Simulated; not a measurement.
## Zr$_{2}$Au (I4/mmm)

Method: DFT PBEsol, scalar-relativistic, plane waves, PAW.

Plane waves to 420 eV, a k mesh through Γ of 18×18×18 on the computed 3-atom cell and Gaussian smearing (0.10 eV); no spin polarisation.

The structure is relaxed at this level of theory with its symmetry kept. Whether it is the stable form of this composition wasn't checked.

```xyz
3
Lattice="-1.6328 1.6328 5.7660 1.6328 -1.6328 5.7660 1.6328 1.6328 -5.7660" Properties=species:S:1:pos:R:3 pbc="T T T"
Zr    0.0000    0.0000    3.9230
Zr    0.0000    0.0000    7.6090
Au    0.0000    0.0000    0.0000
```

```
Space group                                                       : I4/mmm (No. 139)
Volume per atom                                                   : 20.50 Å³
Formation energy from the elements' standard states (uncorrected) : -0.436 eV/atom
Kohn–Sham band gap                                                : none (metal)
Density of states at the Fermi level                              : 1.43 states/eV per cell
Löwdin character within 0.5 eV of the Fermi level                 : Zr 4d 75 %, unprojected 12 %
```

Spin-orbit coupling is left out, which matters for the bands of heavy elements.

Run times: 11 of the runs behind this needed 0.79 s to 5.2 min of wall time each (median 2.8 min), on 1 to 4 threads of Arm Neoverse V1 or Intel Xeon 6975P-C (Granite Rapids), where recorded. Some hosts were shared, and the program was a development build.
